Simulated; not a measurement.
SO₂: do energies and stresses tell the same story?

Method: DFT PBE+D3(BJ), scalar-relativistic, plane waves, PAW.

Cutoff 420 eV; k points 4×6×6 on the computed 6-atom cell (Γ-centred); Gaussian smearing, width 0.02 eV; no spin polarisation.

Relaxed cell: Aea2, a = 6.097 Å, b = 5.910 Å, c = 6.180 Å, α = 90.00°, β = 90.00°, γ = 90.00°, 6 atoms in the primitive cell.

Energies at zero smearing and pressures from the stress tensor, at volumes with shape and atoms relaxed:
```tsv
V (Å³/atom)	E − E(first) (meV/atom)	P (GPa)
16.332	0.00	1.473
16.888	-4.24	0.977
17.445	-6.91	0.580
18.002	-8.41	0.260
18.559	-8.83	0.002
19.116	-8.49	-0.205
19.672	-7.55	-0.357
20.415	-5.48	-0.521
```

Task: Check P = −dE/dV between neighbouring volumes, and get the bulk modulus from the pressures alone.

Result: With 1 eV/Å³ = 160.2 GPa:
| middle V (Å³/atom) | −ΔE/ΔV (GPa) | mean P (GPa) |
| --- | --- | --- |
| 16.610 | 1.221 | 1.225 |
| 17.167 | 0.766 | 0.779 |
| 17.724 | 0.432 | 0.420 |
| 18.280 | 0.122 | 0.131 |
| 18.837 | -0.097 | -0.101 |
| 19.394 | -0.270 | -0.281 |
| 20.043 | -0.448 | -0.439 |

The two differ by 0.013 GPa at most. The mean of two end pressures misses the average over a step by about ΔV² P″/12, up to 0.008 GPa here; with that taken off 0.019 GPa remains, from the finite cutoff, the mesh or the relaxation's tolerance. Around V = 18.559 Å³/atom, the two neighbours give B = −V ΔP/ΔV = 18.559 × 0.464 / 1.114 = 7.7 GPa, against B0 = 7.5 GPa from the Birch–Murnaghan fit of the energies.

Wall-clock times with 6 atoms in the input, where recorded: PBE+D3(BJ) fixed-volume relaxation (7 runs), 46 to 68 s each; PBE+D3(BJ) cell relaxation, 64 s; PBE+D3(BJ) single point, 1.9 min. They ran on one thread of Arm Neoverse V2. The times give a sense of scale, and aren't a controlled comparison. The hosts were shared, so the times are rough. The program was a development build.
